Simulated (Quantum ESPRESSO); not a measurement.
# Cu (Fm-3m) in Quantum ESPRESSO: further runs

The runs below take Cu through phonon dispersion, with PBE, PBEsol.

Everything below comes from runs of Quantum ESPRESSO 7.5. Logs are shortened: lines on timing, memory, paths and dates and some standing lists are left out, and cuts for length are marked.

### Step 1. Starting point

The structure is cubic, space group Fm-3m (No. 225). The conventional cell has a = 3.615 Å, b = 3.615 Å, c = 3.615 Å, α = 90.00°, β = 90.00°, γ = 90.00°. Cu (site symmetry m-3m) is surrounded by 12 Cu at 2.56 Å.

### Step 2. Phonon dispersion, PBE

File pw.in:

```
&CONTROL
  calculation = 'scf'
  prefix = 'pwscf'
  outdir = './tmp'
  pseudo_dir = './pseudo'
  tprnfor = .true.
  tstress = .true.
  disk_io = 'low'
/
&SYSTEM
  ibrav = 0
  A = 2.55619101
  nat = 1
  ntyp = 1
  ecutwfc = 56
  ecutrho = 448
  nbnd = 16
  occupations = 'smearing'
  smearing = 'mv'
  degauss = 0.01469973
/
&ELECTRONS
  conv_thr = 2d-10
  electron_maxstep = 120
  mixing_beta = 0.5
/
ATOMIC_SPECIES
Cu    63.5460 cu_pbe_v1.2.uspp.F.UPF
CELL_PARAMETERS alat
   0.0000000000    0.7071067823    0.7071067823
   0.7071067823    0.0000000000    0.7071067823
   0.7071067823    0.7071067823    0.0000000000
ATOMIC_POSITIONS alat
Cu     0.0000000000    0.0000000000    0.0000000000
K_POINTS automatic
14 14 14 0 0 0
```

File relax.in:

```
&CONTROL
  calculation = 'vc-relax'
  prefix = 'pwscf'
  outdir = './tmp'
  pseudo_dir = './pseudo'
  tprnfor = .true.
  tstress = .true.
  disk_io = 'low'
  nstep = 40
  forc_conv_thr = 0.0001
  etot_conv_thr = 1d-06
/
&SYSTEM
  ibrav = 0
  A = 2.55619101
  nat = 1
  ntyp = 1
  ecutwfc = 56
  ecutrho = 448
  nbnd = 16
  occupations = 'smearing'
  smearing = 'mv'
  degauss = 0.01469973
/
&ELECTRONS
  conv_thr = 2d-10
  electron_maxstep = 120
  mixing_beta = 0.5
/
&IONS
  ion_dynamics = 'bfgs'
/
&CELL
  cell_dynamics = 'bfgs'
  press = 0
  press_conv_thr = 0.2
/
ATOMIC_SPECIES
Cu    63.5460 cu_pbe_v1.2.uspp.F.UPF
CELL_PARAMETERS alat
   0.0000000000    0.7071067823    0.7071067823
   0.7071067823    0.0000000000    0.7071067823
   0.7071067823    0.7071067823    0.0000000000
ATOMIC_POSITIONS alat
Cu     0.0000000000    0.0000000000    0.0000000000
K_POINTS automatic
14 14 14 0 0 0
```

File scf2.in:

```
&CONTROL
  calculation = 'scf'
  prefix = 'pwscf'
  outdir = './tmp'
  pseudo_dir = './pseudo'
  tprnfor = .true.
  tstress = .true.
  disk_io = 'low'
/
&SYSTEM
  ibrav = 0
  A = 2.56557049
  nat = 1
  ntyp = 1
  ecutwfc = 56
  ecutrho = 448
  nbnd = 16
  occupations = 'smearing'
  smearing = 'mv'
  degauss = 0.01469973
/
&ELECTRONS
  conv_thr = 1d-13
  electron_maxstep = 120
  mixing_beta = 0.5
  startingpot = 'file'
  startingwfc = 'file'
/
ATOMIC_SPECIES
Cu    63.5460 cu_pbe_v1.2.uspp.F.UPF
CELL_PARAMETERS alat
   0.0000000000    0.7071067799    0.7071067799
   0.7071067799    0.0000000000    0.7071067799
   0.7071067799    0.7071067799    0.0000000000
ATOMIC_POSITIONS alat
Cu     0.0000000000    0.0000000000    0.0000000000
K_POINTS automatic
14 14 14 0 0 0
```

File ph.in:

```
phonon_bands of Cu
&INPUTPH
  prefix = 'pwscf'
  outdir = './tmp'
  tr2_ph = 1d-18
  fildyn = 'dyn'
  niter_ph = 90
  alpha_mix(1) = 0.4
  ldisp = .true.
  nq1 = 2
  nq2 = 2
  nq3 = 2
/
```

File q2r.in:

```
&INPUT
  fildyn = 'dyn'
  zasr = 'crystal'
  flfrc = 'fc'
/
```

File matdyn.in:

```
&INPUT
  asr = 'crystal'
  flfrc = 'fc'
  flfrq = 'freq'
  q_in_cryst_coord = .true.
  flvec = ' '
/
80
 0.0000000000  0.0000000000  0.0000000000
 0.0454545455  0.0000000000  0.0454545455
 0.0909090909  0.0000000000  0.0909090909
 0.1363636364  0.0000000000  0.1363636364
 0.1818181818  0.0000000000  0.1818181818
 0.2272727273  0.0000000000  0.2272727273
 0.2727272727  0.0000000000  0.2727272727
 0.3181818182  0.0000000000  0.3181818182
 0.3636363636  0.0000000000  0.3636363636
 0.4090909091  0.0000000000  0.4090909091
 0.4545454545  0.0000000000  0.4545454545
 0.5000000000  0.0000000000  0.5000000000
 0.5000000000  0.0500000000  0.5500000000
 0.5000000000  0.1000000000  0.6000000000
 0.5000000000  0.1500000000  0.6500000000
 0.5000000000  0.2000000000  0.7000000000
 0.5000000000  0.2500000000  0.7500000000
 0.4687500000  0.2812500000  0.7500000000
 0.4375000000  0.3125000000  0.7500000000
 0.4062500000  0.3437500000  0.7500000000
 0.3750000000  0.3750000000  0.7500000000
 0.3461538462  0.3461538462  0.6923076923
 0.3173076923  0.3173076923  0.6346153846
 0.2884615385  0.2884615385  0.5769230769
 0.2596153846  0.2596153846  0.5192307692
 0.2307692308  0.2307692308  0.4615384615
 0.2019230769  0.2019230769  0.4038461538
 0.1730769231  0.1730769231  0.3461538462
 0.1442307692  0.1442307692  0.2884615385
 0.1153846154  0.1153846154  0.2307692308
 0.0865384615  0.0865384615  0.1730769231
 0.0576923077  0.0576923077  0.1153846154
 0.0288461538  0.0288461538  0.0576923077
 0.0000000000  0.0000000000  0.0000000000
 0.0454545455  0.0454545455  0.0454545455
 0.0909090909  0.0909090909  0.0909090909
 0.1363636364  0.1363636364  0.1363636364
 0.1818181818  0.1818181818  0.1818181818
 0.2272727273  0.2272727273  0.2272727273
 0.2727272727  0.2727272727  0.2727272727
 0.3181818182  0.3181818182  0.3181818182
 0.3636363636  0.3636363636  0.3636363636
 0.4090909091  0.4090909091  0.4090909091
 0.4545454545  0.4545454545  0.4545454545
 0.5000000000  0.5000000000  0.5000000000
 0.5178571429  0.4642857143  0.5178571429
 0.5357142857  0.4285714286  0.5357142857
 0.5535714286  0.3928571429  0.5535714286
 0.5714285714  0.3571428571  0.5714285714
 0.5892857143  0.3214285714  0.5892857143
 0.6071428571  0.2857142857  0.6071428571
 0.6250000000  0.2500000000  0.6250000000
 0.5937500000  0.2500000000  0.6562500000
 0.5625000000  0.2500000000  0.6875000000
 0.5312500000  0.2500000000  0.7187500000
 0.5000000000  0.2500000000  0.7500000000
 0.5000000000  0.2750000000  0.7250000000
 0.5000000000  0.3000000000  0.7000000000
 0.5000000000  0.3250000000  0.6750000000
 0.5000000000  0.3500000000  0.6500000000
 0.5000000000  0.3750000000  0.6250000000
 0.5000000000  0.4000000000  0.6000000000
 0.5000000000  0.4250000000  0.5750000000
 0.5000000000  0.4500000000  0.5500000000
 0.5000000000  0.4750000000  0.5250000000
 0.5000000000  0.5000000000  0.5000000000
 0.4861111111  0.4861111111  0.5277777778
 0.4722222222  0.4722222222  0.5555555556
 0.4583333333  0.4583333333  0.5833333333
 0.4444444444  0.4444444444  0.6111111111
 0.4305555556  0.4305555556  0.6388888889
 0.4166666667  0.4166666667  0.6666666667
 0.4027777778  0.4027777778  0.6944444444
 0.3888888889  0.3888888889  0.7222222222
 0.3750000000  0.3750000000  0.7500000000
 0.6250000000  0.2500000000  0.6250000000
 0.5937500000  0.1875000000  0.5937500000
 0.5625000000  0.1250000000  0.5625000000
 0.5312500000  0.0625000000  0.5312500000
 0.5000000000  0.0000000000  0.5000000000
```

File matdyn_dos.in:

```
&INPUT
  asr = 'crystal'
  flfrc = 'fc'
  dos = .true.
  fldos = 'phdos'
  nk1 = 21
  nk2 = 21
  nk3 = 21
  deltaE = 1
  flvec = ' '
  flfrq = ' '
/
```

File matdyn_mesh.in:

```
&INPUT
  asr = 'crystal'
  flfrc = 'fc'
  flfrq = 'mesh'
  q_in_cryst_coord = .true.
  flvec = ' '
/
1000
 0.05000000  0.05000000  0.05000000
 0.05000000  0.05000000  0.15000000
 0.05000000  0.05000000  0.25000000
[... 997 further points of the even 10 x 10 x 10 mesh, shifted by half a step ...]
```

Potentials or basis: GBRV 1.5 PBE.

The run is started by

```sh
$ OMP_NUM_THREADS=1 pw.x -in pw.in > pw.out
$ OMP_NUM_THREADS=1 pw.x -in relax.in > relax.out
$ OMP_NUM_THREADS=1 pw.x -in scf2.in > scf2.out
$ OMP_NUM_THREADS=1 ph.x -in ph.in > ph.out
$ OMP_NUM_THREADS=1 q2r.x -in q2r.in > q2r.out
$ OMP_NUM_THREADS=1 matdyn.x -in matdyn.in > matdyn.out
$ OMP_NUM_THREADS=1 matdyn.x -in matdyn_dos.in > matdyn_dos.out
$ OMP_NUM_THREADS=1 matdyn.x -in matdyn_mesh.in > matdyn_mesh.out
```

pw.out:

```text
This program is part of the open-source Quantum ESPRESSO suite
     for quantum simulation of materials; please cite
[... 9 lines left out ...]
     --------------------
     sticks:   dense  smooth     PW     G-vecs:    dense   smooth      PW
     Sum         721     361    121                12675     4573     893

     Using Slab Decomposition

     bravais-lattice index     =            0
     lattice parameter (alat)  =       4.8305  a.u.
     unit-cell volume          =      79.7006 (a.u.)^3
     number of atoms/cell      =            1
     number of atomic types    =            1
     number of electrons       =        19.00
     number of Kohn-Sham states=           16
     kinetic-energy cutoff     =      56.0000  Ry
     charge density cutoff     =     448.0000  Ry
     scf convergence threshold =      2.0E-10
     mixing beta               =       0.5000
     number of iterations used =            8  plain     mixing
     Exchange-correlation= SLA  PW   PBE  PBE
                           (   1   4   3   4   0   0   0)

     celldm(1)=   4.830501  celldm(2)=   0.000000  celldm(3)=   0.000000
     celldm(4)=   0.000000  celldm(5)=   0.000000  celldm(6)=   0.000000

     crystal axes: (cart. coord. in units of alat)
               a(1) = (   0.000000   0.707107   0.707107 )
               a(2) = (   0.707107   0.000000   0.707107 )
               a(3) = (   0.707107   0.707107   0.000000 )

     reciprocal axes: (cart. coord. in units 2 pi/alat)
               b(1) = ( -0.707107  0.707107  0.707107 )
               b(2) = (  0.707107 -0.707107  0.707107 )
               b(3) = (  0.707107  0.707107 -0.707107 )

     PseudoPot. # 1 for Cu read from file:
     cu_pbe_v1.2.uspp.F.UPF
     Pseudo is Ultrasoft + core correction, Zval = 19.0
     Generated by new atomic code, or converted to UPF format
     Using radial grid of  867 points,  6 beta functions with:
                l(1) =   0
                l(2) =   0
                l(3) =   1
                l(4) =   1
                l(5) =   2
                l(6) =   2
     Q(r) pseudized with  8 coefficients,  rinner =    1.150   1.150   1.150
                                                       1.150   1.150

     atomic species   valence    mass     pseudopotential
     Cu               19.00    63.54600     Cu( 1.00)

     48 Sym. Ops., with inversion, found

   Cartesian axes

     site n.     atom                  positions (alat units)
         1        Cu     tau(   1) = (   0.0000000   0.0000000   0.0000000  )

     number of k points=   104  Marzari-Vanderbilt smearing, width (Ry)=  0.0147

     Number of k-points >= 100: set verbosity='high' to print them.

     Dense  grid:    12675 G-vectors     FFT dimensions: (  36,  36,  36)

     Smooth grid:     4573 G-vectors     FFT dimensions: (  24,  24,  24)

     Check: negative core charge=   -0.000002

     Initial potential from superposition of free atoms

     starting charge      18.0000, renormalised to      19.0000
     Starting wfcs are   13 randomized atomic wfcs +    3 random wfcs

     Self-consistent Calculation

     iteration #  1     ecut=    56.00 Ry     beta= 0.50
     Davidson diagonalization with overlap
     ethr =  1.00E-02,  avg # of iterations =  6.0

     total energy              =    -401.12920374 Ry
     estimated scf accuracy    <       5.30074618 Ry

     iteration #  2     ecut=    56.00 Ry     beta= 0.50
     Davidson diagonalization with overlap
     ethr =  1.00E-02,  avg # of iterations =  3.0

     total energy              =    -403.22966410 Ry
     estimated scf accuracy    <       5.70224728 Ry

     iteration #  3     ecut=    56.00 Ry     beta= 0.50
     Davidson diagonalization with overlap
     ethr =  1.00E-02,  avg # of iterations =  2.0

     total energy              =    -403.79859621 Ry
     estimated scf accuracy    <       0.28949468 Ry

     iteration #  4     ecut=    56.00 Ry     beta= 0.50
     Davidson diagonalization with overlap
     ethr =  1.52E-03,  avg # of iterations =  1.3

     total energy              =    -403.81427308 Ry
     estimated scf accuracy    <       0.11368562 Ry

     iteration #  5     ecut=    56.00 Ry     beta= 0.50
     Davidson diagonalization with overlap
     ethr =  5.98E-04,  avg # of iterations =  1.1

     total energy              =    -403.75542554 Ry
     estimated scf accuracy    <       0.16731448 Ry

     iteration #  6     ecut=    56.00 Ry     beta= 0.50
     Davidson diagonalization with overlap
     ethr =  5.98E-04,  avg # of iterations =  2.0

     total energy              =    -403.78513530 Ry
     estimated scf accuracy    <       0.00180757 Ry

     iteration #  7     ecut=    56.00 Ry     beta= 0.50
     Davidson diagonalization with overlap
     ethr =  9.51E-06,  avg # of iterations =  2.9

     total energy              =    -403.78371201 Ry
     estimated scf accuracy    <       0.00417726 Ry

     iteration #  8     ecut=    56.00 Ry     beta= 0.50
     Davidson diagonalization with overlap
     ethr =  9.51E-06,  avg # of iterations =  2.1

     total energy              =    -403.78479359 Ry
     estimated scf accuracy    <       0.00068881 Ry

     iteration #  9     ecut=    56.00 Ry     beta= 0.50
     Davidson diagonalization with overlap
     ethr =  3.63E-06,  avg # of iterations =  1.2

     total energy              =    -403.78470315 Ry
     estimated scf accuracy    <       0.00037541 Ry

     iteration # 10     ecut=    56.00 Ry     beta= 0.50
     Davidson diagonalization with overlap
     ethr =  1.98E-06,  avg # of iterations =  1.1

     total energy              =    -403.78473219 Ry
     estimated scf accuracy    <       0.00001712 Ry

     iteration # 11     ecut=    56.00 Ry     beta= 0.50
     Davidson diagonalization with overlap
     ethr =  9.01E-08,  avg # of iterations =  1.3

     total energy              =    -403.78473358 Ry
     estimated scf accuracy    <       0.00000958 Ry

     iteration # 12     ecut=    56.00 Ry     beta= 0.50
     Davidson diagonalization with overlap
     ethr =  5.04E-08,  avg # of iterations =  1.0

     total energy              =    -403.78472799 Ry
     estimated scf accuracy    <       0.00001559 Ry

     iteration # 13     ecut=    56.00 Ry     beta= 0.50
     Davidson diagonalization with overlap
     ethr =  5.04E-08,  avg # of iterations =  2.1

     total energy              =    -403.78473113 Ry
     estimated scf accuracy    <       0.00000057 Ry

     iteration # 14     ecut=    56.00 Ry     beta= 0.50
     Davidson diagonalization with overlap
     ethr =  2.99E-09,  avg # of iterations =  1.0

     total energy              =    -403.78473123 Ry
     estimated scf accuracy    <          1.9E-09 Ry

     iteration # 15     ecut=    56.00 Ry     beta= 0.50
     Davidson diagonalization with overlap
     ethr =  1.02E-11,  avg # of iterations =  3.7

     total energy              =    -403.78473123 Ry
     estimated scf accuracy    <       0.00000003 Ry

     iteration # 16     ecut=    56.00 Ry     beta= 0.50
     Davidson diagonalization with overlap
     ethr =  1.02E-11,  avg # of iterations =  2.1

     total energy              =    -403.78473123 Ry
     estimated scf accuracy    <          9.8E-10 Ry

     iteration # 17     ecut=    56.00 Ry     beta= 0.50
     Davidson diagonalization with overlap
     ethr =  5.15E-12,  avg # of iterations =  2.0

     total energy              =    -403.78473123 Ry
     estimated scf accuracy    <          3.4E-10 Ry

     iteration # 18     ecut=    56.00 Ry     beta= 0.50
     Davidson diagonalization with overlap
     ethr =  1.81E-12,  avg # of iterations =  1.0

     End of self-consistent calculation

     Number of k-points >= 100: set verbosity='high' to print the bands.

     the Fermi energy is    16.0238 ev

!    total energy              =    -403.78473123 Ry
     estimated scf accuracy    <          2.9E-11 Ry
     smearing contrib. (-TS)   =       0.00015611 Ry
     internal energy E=F+TS    =    -403.78488735 Ry

     The total energy is F=E-TS. E is the sum of the following terms:
     one-electron contribution =    -268.34243175 Ry
     hartree contribution      =     145.65829226 Ry
     xc contribution           =     -38.81587000 Ry
     ewald contribution        =    -242.28487785 Ry

     convergence has been achieved in  18 iterations

     Forces acting on atoms (cartesian axes, Ry/au):

     atom    1 type  1   force =     0.00000000    0.00000000    0.00000000

     Total force =     0.000000     Total SCF correction =     0.000000

     Computing stress (Cartesian axis) and pressure

          total   stress  (Ry/bohr**3)                   (kbar)     P=       17.11
   0.00011632   0.00000000  -0.00000000           17.11        0.00       -0.00
   0.00000000   0.00011632   0.00000000            0.00       17.11        0.00
  -0.00000000   0.00000000   0.00011632           -0.00        0.00       17.11

=------------------------------------------------------------------------------=
   JOB DONE.
=------------------------------------------------------------------------------=
```

Wall time 14 min (1 thread of Arm Neoverse V2, shared host); peak memory 0.09 GiB.

What came out:

| Quantity | Value |
| --- | --- |
| Free energy | -5493.7723 eV |
| Relaxed volume | 11.94 Å³/atom |
| Relaxed cell | a = 2.566 Å, b = 2.566 Å, c = 2.566 Å, α = 60.00°, β = 60.00°, γ = 60.00° |
| Space group after relaxing (to 0.05 Å) | Fm-3m (No. 225) |
| Pressure after relaxing | 0.1 GPa |
| Band gap on the k mesh | none (metal or under the smearing width) |
| Highest phonon frequency | 246 cm⁻¹ |
| Zero-point energy | 0.030 eV/atom |

The path:
| step | energy change (eV) | largest force (eV/Å) | pressure (GPa) | volume (Å³) |
| --- | --- | --- | --- | --- |
| 1 | 0.0000 | 0.0000 | 1.71 | 11.81 |
| 2 | -0.0007 | 0.0000 | 0.29 | 11.91 |
| 3 | -0.0007 | 0.0000 | 0.08 | 11.93 |
| 4 | -0.0007 | 0.0000 | -0.03 | 11.94 |
| 5 | -0.0007 | 0.0000 | -0.01 | 11.94 |

Final structure:
```cif
data_structure
_symmetry_space_group_name_H-M 'P 1'
_symmetry_Int_Tables_number 1
_cell_length_a 2.5656
_cell_length_b 2.5656
_cell_length_c 2.5656
_cell_angle_alpha 60.000
_cell_angle_beta 60.000
_cell_angle_gamma 60.000
_cell_volume 11.94
loop_
_atom_site_label
_atom_site_type_symbol
_atom_site_fract_x
_atom_site_fract_y
_atom_site_fract_z
_atom_site_occupancy
Cu1 Cu 0.00000 0.00000 0.00000 1
```

Phonon frequencies in cm⁻¹ (negative: imaginary):
```csv
q point,frequencies
"(0.000, 0.000, 0.000)",0 0 0
"(0.318, 0.000, 0.318)",142 142 203
"(0.500, 0.150, 0.650)",169 186 228
"(0.346, 0.346, 0.692)",147 207 213
"(0.144, 0.144, 0.288)",70 105 156
"(0.091, 0.091, 0.091)",33 33 69
"(0.409, 0.409, 0.409)",111 111 236
"(0.589, 0.321, 0.589)",143 186 226
"(0.500, 0.275, 0.725)",167 206 210
"(0.500, 0.450, 0.550)",120 128 244
"(0.431, 0.431, 0.639)",134 167 233
"(0.562, 0.125, 0.562)",165 178 236
```

Phonon frequencies at the corners of the path (cm⁻¹, interpolated; i marks imaginary ones):
```csv
point,frequencies
Γ,0 0 0
X,168 168 241
W,169 208 208
K,154 199 223
L,116 116 246
U,154 199 223
```

Phonon states per cell in windows of 20 cm⁻¹ (negative: imaginary):
```
from (cm⁻¹)  total
          0   0.00
         20   0.01
         40   0.03
         60   0.07
         80   0.14
        100   0.28
        120   0.45
        140   0.49
        160   0.40
        180   0.30
        200   0.30
        220   0.50
        240   0.03
```

Harmonic thermodynamics per atom at this volume (zero-point energy 30.4 meV, Debye temperature from the second moment 316 K):
```
 T (K)  free energy (meV)  entropy (k_B)  heat capacity Cv (k_B)
    50               30.1           0.29                    0.75
   100               26.9           1.22                    1.93
   200                9.0           2.84                    2.66
298.15              -20.0           3.94                    2.84
   500             -102.6           5.44                    2.94
   800             -262.7           6.83                    2.98
```

Caveat: the q mesh is small, so phonon branches between its points and thermal values are rough.

(Continued in part 2 of 2.)
